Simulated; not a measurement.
AgAu: equation of state with PBE

AgAu:

```
Au Ag
1.0
     2.93517    0.00000    0.00000
    -1.46758    2.54193    0.00000
     0.00000    0.00000    4.69691
Au Ag
1 1
Direct
  0.66667 0.33333 0.00000
  0.00000 0.00000 0.50000
```

The cell comes from a database or a generator and needn't be the stable form of this composition.

* Program: an electronic-structure code
* Task: equation of state
* Functional: PBE
* Potentials or basis: built-in PAW
* Cutoff: 420 eV
* Density cutoff: 1680 eV
* k mesh: 10 × 10 × 6
* Occupations: fermi-dirac, width 0.05 eV
* Spin: no spin polarisation

```yaml
Equilibrium_volume: 17.95 Å³/atom
Bulk_modulus_at_fixed_shape_and_positions: 112 GPa
Pressure_derivative_of_the_bulk_modulus: 5.6
```

Energy against volume, from the lowest point:
```
volume (Å³/atom)  energy (meV/atom)
          16.470              51.27
          16.821              28.45
          17.171              12.87
          17.522               3.64
          17.872               0.00
          18.223               1.29
          18.573               6.90
```

All runs of the series together: 16 s on 2 threads of Arm Neoverse V1, on a shared host.

Caveat: the cell was scaled at fixed shape and fractional positions, which overstates the stiffness of a crystal with free parameters, most of all of layers and chains. Spin-orbit coupling is left out, which matters for the levels of Au.
